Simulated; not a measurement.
Input and command of a plane-wave DFT calculation:

```yaml
crystal:
  lattice:
    - [4.8891302239, 0.0, 0.0]
    - [-2.4445651119, 4.2341109763, 0.0]
    - [0.0, 0.0, 3.9040737741]
  atoms:
    - { symbol: Co, position: [0.1664189026, 0.3328378052, 0.75] }
    - { symbol: Co, position: [0.6671621948, 0.8335810974, 0.75] }
    - { symbol: Co, position: [0.1664189026, 0.8335810974, 0.75] }
    - { symbol: Co, position: [0.8335810974, 0.6671621948, 0.25] }
    - { symbol: Co, position: [0.3328378052, 0.1664189026, 0.25] }
    - { symbol: Co, position: [0.8335810974, 0.1664189026, 0.25] }
    - { symbol: Si, position: [0.6417339081, 0.2834678162, 0.8246872468] }
    - { symbol: Si, position: [0.3333333333, 0.6666666667, 0.25] }
basis:
  ecutwfc: 420
kpoints:
  mp_grid: { grid: [12, 12, 10] }
hamiltonian:
  xc: pbesol
scf:
  occupations: { method: gaussian, width: 0.15 }
output:
  forces: true
  stress: true
  eigenvalues: true
```

```bash
dft run input.yaml --threads 2 --pin off --max-ram 5120MiB --backend cpu --events-out ev --progress --plain --runs-dir out
```

Processor: AMD EPYC 9R45 96-Core Processor (Zen 5), 2 threads, on a host shared with other jobs.

Problem. How long does it run, and how much memory does it take?

Solution. About 34 s on 2 threads of AMD EPYC 9R45 96-Core Processor (Zen 5), on a shared host, peak memory 1.6 GiB. It solves 66 bands at 398 k points (the mesh reduced by symmetry) with about 1603 plane waves, in 8 SCF iterations.
